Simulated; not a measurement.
The system is Zr2S4N, a slab with vacuum.

```
S Zr N
1.0
     7.26000    0.00000    0.00000
    -3.63000    6.28734    0.00000
     0.00000    0.00000   21.06414
S Zr N
8 4 2
Direct
  0.33333 0.16667 0.37979
  0.33333 0.66667 0.37979
  0.83333 0.16667 0.37979
  0.83333 0.66667 0.37979
  0.16667 0.33333 0.51821
  0.16667 0.83333 0.51821
  0.66667 0.33333 0.51821
  0.66667 0.83333 0.51821
  0.00000 0.00000 0.44900
  0.00000 0.50000 0.44900
  0.50000 0.00000 0.44900
  0.50000 0.50000 0.44900
  0.91667 0.83333 0.59037
  0.91002 0.68000 0.59742
```

The cell isn't the ideal one: N2 (tilted) over a bridge site of the (0 0 1) slab of ZrS2, cut from the database cell, not relaxed.

Base run:

```yaml
Program: an electronic-structure code
Functional: LDA
Potentials_or_basis: built-in PAW
Cutoff: "420 eV (not typed: the program's choice for these potentials)"
k_mesh: 4 × 4 × 1
Occupations: fermi-dirac, width 0.05 eV
Spin: no spin polarisation
```

Its results: band gap on the k mesh 0.83 eV, direct; largest force 3.501 eV/Å.

Problem. After a change of settings the same cell gave: band gap on the k mesh 1.26 eV, direct; largest force 3.888 eV/Å. Which change was it?
A. functional from LDA to r2SCAN; cutoff from 420 eV (not typed: the program's choice for these potentials) to 500 eV (not typed: the program's choice for these potentials)
B. functional from LDA to RPBE
C. functional from LDA to BLYP
D. functional from LDA to PBEsol

Solution. A.

r2SCAN gives the wider gap, since meta-GGAs in the generalised Kohn-Sham scheme recover part of the derivative discontinuity.

Caveats: the PAW data sets come from PBE, with cores solved anew for the run's functional, which leaves a small shift of forces and pressure.

Runs at the PBE level aren't shown here.

Timing: 6 timed runs behind this (inputs of 14 atoms) took 67 s to 2.5 min of wall time each (median 94 s), on 4 threads of Arm Neoverse V2. For example: BLYP band structure, 67 s; RPBE band structure, 69 s; PBEsol band structure, 69 s; r2SCAN band structure, 2 min; LDA band structure, 2.4 min. The times give a sense of scale, and aren't a controlled comparison. The hosts were shared, so the times are rough. The program was a development build.
